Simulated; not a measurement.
The system is MnSe.

```
CELL_PARAMETERS angstrom
0.00000 2.73429 2.73429
2.73429 0.00000 2.73429
2.73429 2.73429 0.00000
ATOMIC_POSITIONS crystal
Se 0.50000 0.50000 0.50000
Mn 0.00000 0.00000 0.00000
```

The cell is a database's computed one.

| Item | Value |
| --- | --- |
| Program | unnamed code |
| Task | relaxation of cell and atoms |
| Functional | revPBE |
| Dispersion | D3(BJ) |
| Potentials or basis | all-electron LAPW, scalar-relativistic |
| Basis error allowed | 0.001 eV/atom |
| k mesh | 8 × 8 × 8 |
| Occupations | fermi-dirac, width 0.05 eV |
| Spin | collinear spin, ferromagnetic start |
| Starting moments | [0.0, 4.0] μB |

At the start: volume 20.44 Å³/atom.

Q: How do energy, volume and symmetry change on relaxing?

A: Over 4 steps the energy falls by 53.7 meV/atom and the volume is 18.14 Å³/atom (-11.3 %); space group Fm-3m (No. 225, to 0.05 Å); moment 4.57 μB per cell.

The path:
```csv
step,energy change (eV),largest force (eV/Å),volume (Å³)
1,0.0000,0.0000,40.89
2,-0.1059,0.0000,35.73
3,-0.1075,0.0000,36.28
4,-0.1075,0.0000,36.28
```

Final structure:
```yaml
crystal:
  lattice:
    - [0.00000, 2.62748, 2.62748]
    - [2.62748, 0.00000, 2.62748]
    - [2.62748, 2.62748, 0.00000]
  atoms:
    - { symbol: Se, position: [0.50000, 0.50000, 0.50000] }
    - { symbol: Mn, position: [0.00000, 0.00000, 0.00000] }
```

Caveat: a cell with one magnetic atom can't hold antiferromagnetic order, which such compounds often take.

The revPBE+D3(BJ) cell relaxation behind this (2 atoms in its input) took 31 s of wall time on 2 threads of Arm Neoverse V1, with a peak memory of 0.41 GiB. Launch command: `dft run input.yaml --threads 2 --pin off --max-ram 6144MiB --backend cpu --events-out ev --progress --plain --runs-dir out`. The host was shared with other jobs. The program was a development build.
